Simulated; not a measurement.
# Trial structures of PNO

PNO was placed in 5 structures, taken from a database of computed structures, borrowed from other compounds or built from prototypes, and relaxed with PBEsol and then r2SCAN+rVV10 in a plane-wave code, symmetry kept. Energies are static, from a final single point; gaps are the least over its mesh and special points. Computed values for non-magnetic cells; some structures come from databases, others from prototypes and may be hypothetical.

| start | ends in | volume (Å³/atom) | energy, r2SCAN+rVV10 (meV/atom) | gap, r2SCAN+rVV10 (eV) | shaken (PBEsol) |
| --- | --- | --- | --- | --- | --- |
| LiBC type (No. 194) | P6_3/mmc | 9.59 | 3381 | metal | falls 2042 meV |
| database cell P3_2 (9 atoms) | P3_2 | 11.00 | 16 | 6.22 | returns (18 atoms) |
| database cell I2_12_12_1 (6 atoms) | I2_12_12_1 | 12.14 | 0 | 5.71 | returns (6 atoms) |
| LiBeP type (No. 129) | P4/nmm | 10.94 | 685 | metal | falls 330 meV |
| database cell Cc (6 atoms) | Cc | 12.28 | 5 | 5.74 | returns (6 atoms) |

Energies count from the lowest cell; the last column tells what a randomly displaced small cell does when relaxed without symmetry, which tests only the distortions that fit it.

The two lowest cells, from database cell I2_12_12_1 (6 atoms) and database cell Cc (6 atoms), differ by 5 meV an atom, too little for a functional to decide. Other structures, not tried here, could lie lower.

The falls are PBEsol's, in meV an atom on the shaken cell's own mesh; a cell that falls isn't a minimum, and its place in the table may change once it distorts.

The cells in order of energy (the first three):
- database cell I2_12_12_1 (6 atoms): I2_12_12_1, 12.14 Å³ an atom. P is surrounded by 2 N at 1.56 Å and 2 O at 1.60 Å; N is surrounded by 2 P at 1.56 Å; O is surrounded by 2 P at 1.60 Å.
- database cell Cc (6 atoms): Cc, 12.28 Å³ an atom. P has 2 N at 1.56 Å and 2 O at 1.60 Å; N has 2 P at 1.56 Å; O has 2 P at 1.60 Å.
- database cell P3_2 (9 atoms): P3_2, 11.00 Å³ an atom. Around P lie 2 N at 1.56 Å and 2 O at 1.58–1.60 Å; around N lie 2 P at 1.56 Å; around O lie 2 P at 1.58–1.60 Å.

The lowest symmetric cell:
```
CELL_PARAMETERS angstrom
-2.19759 2.36077 3.51049
2.19759 -2.36077 3.51049
2.19759 2.36077 -3.51049
ATOMIC_POSITIONS crystal
P 0.61097 0.86097 0.75000
P 0.88903 0.63903 0.25000
N 0.75000 0.90220 0.15220
N 0.25000 0.59780 0.34780
O 0.88155 0.75000 0.63155
O 0.61845 0.25000 0.86845
```

Wall times: r2SCAN+rVV10 single point (5 runs, 6 to 9 atoms), 6.7 to 49 s each on 2 threads; PBEsol relaxation (10 runs, 6 to 18 atoms), 19 s to 4.6 min each on 2 threads, plus one NVIDIA H100 GPU for one of the runs; r2SCAN+rVV10 relaxation (5 runs, 6 to 9 atoms), 27 s to 2.8 min each on 2 threads. They ran on 2 threads of various AMD EPYC and Arm Neoverse processors, plus one NVIDIA H100 GPU for one of the runs. Launch command of the longest: `dft run input.yaml --threads 2 --pin off --max-ram 2211MiB --backend cpu --events-out ev --progress --plain --runs-dir out`. Each time covers all that its run computed. The hosts were shared, so the times are rough. The program was a development build.
